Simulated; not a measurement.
## Lattice dynamics at Γ of CsH (Pm-3m)

Perturbation theory with PBEsol on the PBEsol cell, ground state and force constants on a 6×6×6 mesh. Spin-unpolarised throughout; all numbers are computed.

Space group Pm-3m (No. 221), cubic; conventional cell a = 3.725 Å, 25.84 Å³ an atom. Cs has 8 H at 3.23 Å; H has 8 Cs at 3.23 Å.

```cif
data_structure
_symmetry_space_group_name_H-M 'Pm-3m'
_symmetry_Int_Tables_number 221
_cell_length_a 3.7246
_cell_length_b 3.7246
_cell_length_c 3.7246
_cell_angle_alpha 90.000
_cell_angle_beta 90.000
_cell_angle_gamma 90.000
_cell_volume 51.67
loop_
_atom_site_label
_atom_site_type_symbol
_atom_site_symmetry_multiplicity
_atom_site_Wyckoff_symbol
_atom_site_fract_x
_atom_site_fract_y
_atom_site_fract_z
_atom_site_occupancy
Cs1 Cs 1 a 0.00000 0.00000 0.00000 1
H1 H 1 b 0.50000 0.50000 0.50000 1
```

Optical modes without the longitudinal term:
```tsv
ω (cm⁻¹)	degeneracy	IR intensity, summed over the level ((D/Å)²/amu)
363	3	93.32
```

The optical mode at Γ lies at 363 cm⁻¹ without the longitudinal term. With the long-range field the highest mode reaches 677 cm⁻¹. By the program's warning the force constants, and with them frequencies and ε⁰, aren't converged on this mesh.

The clamped-ion dielectric constant comes out as 3.94 in all directions. With the ions relaxed, ε⁰ is 13.7 in all directions. Born charges, averaged over directions: Cs +1.16, H -1.16 e.

With one polar mode in a cubic crystal the Lyddane-Sachs-Teller relation applies: (ω_LO/ω_TO)² = (676.6/363.4)² = 3.467, and ε⁰/ε∞ = 13.665/3.942 = 3.467. The refractive index √ε∞ is 1.99.

For comparison, on the r2SCAN cell the mean ε∞ is 3.36 with r2SCAN (ground state on 6×6×6; least gap 3.18 eV), 3.63 with PBE (ground state on 6×6×6; least gap 2.68 eV).

Spin-orbit coupling is left out.

Run times: 8 timed runs behind this needed 1 to 20 s of wall time each (median 4.2 s), on 2 threads of Arm Neoverse V1. For example: PBE band structure (2 atoms), 1 s; r2SCAN single point (2 atoms), 1.8 s; PBE relaxation (2 atoms), 2.1 s; PBEsol relaxation (2 atoms), 2.8 s; r2SCAN relaxation (2 atoms), 5.7 s; PBEsol phonon run, 8.5 s. The times give a sense of scale, and aren't a controlled comparison. The hosts were shared with other jobs. The program was a development build.
